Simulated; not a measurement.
propene on a (110) slab of InP (F-43m (No. 216)), 4 planes, outer planes InP (top) and InP (bottom), 1 a cell of 98.2 Å², relaxed and still whole (its atoms last):

```yaml
crystal:
  lattice:
    - [8.33479, 0.00000, 0.00000]
    - [0.00000, 11.78718, 0.00000]
    - [0.00000, 0.00000, 28.47469]
  atoms:
    - { symbol: In, position: [0.25000, 0.75000, 0.28095] }
    - { symbol: In, position: [0.25000, 0.25000, 0.28095] }
    - { symbol: In, position: [0.75000, 0.75000, 0.28095] }
    - { symbol: In, position: [0.75000, 0.25000, 0.28095] }
    - { symbol: P, position: [0.50000, 0.12500, 0.28095] }
    - { symbol: P, position: [0.50000, 0.62500, 0.28095] }
    - { symbol: P, position: [0.00000, 0.12500, 0.28095] }
    - { symbol: P, position: [0.00000, 0.62500, 0.28095] }
    - { symbol: In, position: [0.50000, 0.50000, 0.35413] }
    - { symbol: In, position: [0.50000, 0.00000, 0.35413] }
    - { symbol: In, position: [0.00000, 0.50000, 0.35413] }
    - { symbol: In, position: [0.00000, 0.00000, 0.35413] }
    - { symbol: P, position: [0.75000, 0.87500, 0.35413] }
    - { symbol: P, position: [0.75000, 0.37500, 0.35413] }
    - { symbol: P, position: [0.25000, 0.87500, 0.35413] }
    - { symbol: P, position: [0.25000, 0.37500, 0.35413] }
    - { symbol: In, position: [0.74968, 0.25231, 0.43086] }
    - { symbol: In, position: [0.75063, 0.75081, 0.43058] }
    - { symbol: In, position: [0.24868, 0.25259, 0.43085] }
    - { symbol: In, position: [0.24847, 0.75079, 0.43067] }
    - { symbol: P, position: [0.99960, 0.62552, 0.42827] }
    - { symbol: P, position: [0.99937, 0.12783, 0.42768] }
    - { symbol: P, position: [0.49961, 0.62711, 0.42821] }
    - { symbol: P, position: [0.49912, 0.12864, 0.42720] }
    - { symbol: In, position: [0.99952, 0.96975, 0.48674] }
    - { symbol: In, position: [0.99998, 0.47505, 0.49181] }
    - { symbol: In, position: [0.49889, 0.97106, 0.48616] }
    - { symbol: In, position: [0.50003, 0.46787, 0.48718] }
    - { symbol: P, position: [0.25037, 0.35988, 0.50893] }
    - { symbol: P, position: [0.25036, 0.86242, 0.50869] }
    - { symbol: P, position: [0.74956, 0.35970, 0.50888] }
    - { symbol: P, position: [0.74818, 0.86281, 0.50846] }
    - { symbol: C, position: [0.09403, 0.47469, 0.61937] }
    - { symbol: C, position: [0.97154, 0.54180, 0.59331] }
    - { symbol: C, position: [0.00224, 0.63194, 0.56556] }
    - { symbol: H, position: [0.06791, 0.47661, 0.65724] }
    - { symbol: H, position: [0.09132, 0.38513, 0.60851] }
    - { symbol: H, position: [0.21568, 0.50724, 0.61360] }
    - { symbol: H, position: [0.84670, 0.51471, 0.59744] }
    - { symbol: H, position: [0.12394, 0.66480, 0.56101] }
    - { symbol: H, position: [0.90552, 0.68123, 0.54956] }
```

Method: DFT PBE+D3(BJ), scalar-relativistic, plane waves, PAW. Cutoff 420 eV; k points 2×2×1 on the computed 41-atom cell (Γ-centred); Gaussian smearing, width 0.05 eV; no spin polarisation. The cell repeats along c with a dipole correction in the vacuum.

It binds with 0.62 eV a molecule against the clean slab and the free molecule (no zero-point or thermal terms); its shortest contact is H–P 2.77 Å. Take first-order desorption with no barrier to adsorption, no reaction on the face and an assumed prefactor of 10^13 s⁻¹.

**Question.** How long does a molecule stay at 573 K?

**Answer.** τ = ν⁻¹·exp(E/k_BT) with k_BT = 0.0494 eV: E/k_BT = 12.6, so τ ≈ 3×10^-8 s. At about one hit a site a second (10⁻⁶ mbar) the coverage is near τ × 1 s⁻¹, so a layer needs roughly 4×10^1 mbar.

**Question.** Where does its peak lie in a desorption experiment heated at 2 K/s?

**Answer.** The peak obeys E/(k_B·T_p²) = (ν/β)·exp(−E/k_BT_p). Solving gives T_p ≈ 230 K (E/k_BT_p = 31.2). An error of 0.1 eV in E moves it by about 37 K, and larger molecules have larger prefactors, which lowers it.

**Question.** Is this physisorption or chemisorption?

**Answer.** The tightest contact, C–In 2.80 Å, is 1.28 times the sum of covalent radii, and deformation and lateral interaction add up to +0.06 eV; about 0.04 e cross the plane between them. It lies between the two: closer or more distorted than a van der Waals contact, longer than a covalent bond.

The clean reference is an ideal cut relaxed in this small cell. Real faces with dangling bonds reconstruct or are passivated, and a lower clean face would weaken the binding, shorten τ and lower T_p.

The molecule may also break up before it leaves, which wasn't tried.

Wall-clock times, where recorded: PBE+D3(BJ) cell relaxation (2 atoms), 3.2 s; PBE+D3(BJ) single point (3 runs, 9 to 41 atoms), 11 to 88 s each; PBE+D3(BJ) relaxation (3 runs, 9 to 41 atoms), 64 s to 48 min each. They ran on 4 threads of Arm Neoverse V1 or Intel Xeon Platinum 8175M (Skylake/Cascade Lake). Launch command of the longest: `dft run input.yaml --threads 4 --pin off --max-ram 10240MiB --backend cpu --events-out ev --progress --plain --runs-dir out`. The times give a sense of scale, and aren't a controlled comparison. The hosts were shared, and the program was a development build.
